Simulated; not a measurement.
Level of theory: DFT PBE, scalar-relativistic, plane waves, PAW. All cells share a 420 eV cutoff and Γ-centred k meshes spaced at most about 0.3 Å⁻¹ (about 0.25 or finer for metals, 2π included). No spin polarisation.

Each guess is relaxed in cell and atoms at zero pressure, on a coarse mesh first where it starts far from rest and then on a converged one. The steps can't lower the symmetry of the start, but it can rise. Energies are static (0 K, no zero-point motion).

Two unrelaxed guesses for B₅W₂:

Guess 1.

```
B W
1.0
     3.71053    0.00000    0.00000
     0.00000    3.71053    0.00000
     0.00000    0.00000    5.77689
B W
5 2
Direct
  0.50000 0.00000 0.59728
  0.00000 0.50000 0.59728
  0.00000 0.00000 0.25938
  0.50000 0.50000 0.42526
  0.00000 0.00000 0.53332
  0.50000 0.00000 0.97258
  0.00000 0.50000 0.97258
```

Guess 2.

```
B W
1.0
     4.72957    0.00000    0.00000
    -2.36478    4.09593    0.00000
     0.00000    0.00000    4.28991
B W
5 2
Direct
  0.50000 0.00000 0.50000
  0.00000 0.50000 0.50000
  0.50000 0.50000 0.50000
  0.33333 0.66667 0.00000
  0.66667 0.33333 0.00000
  0.00000 0.00000 0.50000
  0.00000 0.00000 0.00000
```

Task: Which guess leads to the lower structure, and by how much?

Result: Guess 1 ends lower, by 0.61 eV/atom. Guess 1: P4mm at 11.4 Å³/atom → P4mm at 9.9 Å³/atom; Guess 2: P6/mmm at 11.9 Å³/atom → P6/mmm at 11.4 Å³/atom. Counting B atoms around W (those within 1.25 times the shortest such distance or 1.15 times the sum of covalent radii), the end of guess 1 has W 8 and the end of guess 2 has W 6. The end of guess 1 holds B–B pairs (shortest 1.71 Å); in the end of guess 2 the shortest B–B distance is 2.09 Å, near bonding range too. End of guess 1. Conventional cell: a = 3.966 Å, c = 4.394 Å. Around B on a site of symmetry 2mm lie 6 B at 2.14–2.20 Å, 2 W at 2.15–2.24 Å and 4 B at 2.80 Å; B on a site of symmetry 4mm has 1 B at 1.71 Å, 4 B at 2.18 Å and 4 W at 2.34 Å; W has 8 B at 2.15–2.45 Å and 4 W at 2.80 Å; 2 more sites not described. End of guess 2. Conventional cell: a = 4.187 Å, c = 5.266 Å. B on a site of symmetry mmm has 4 B at 2.09 Å, 2 W at 2.09 Å and 4 B at 2.90 Å; B on a site of symmetry -6m2 is surrounded by 3 B at 2.42 Å, 3 W at 2.42 Å and 6 B at 2.90 Å; around W on its first site lie 6 B at 2.09 Å and 2 W at 2.63 Å; 1 more site not described.

Ends held by symmetry can be saddle points. Neither end is the lowest form computed: that has space group R-3m (No. 166), is reached from a cell as deposited in COD and lies 0.44 eV/atom below the better end. Even the lowest of the cells shown lies +0.69 eV/atom against the elements. These runs have no spin–orbit coupling, which can matter for W.

Some candidate types were left out of the draw beforehand, so a known form may be missing.
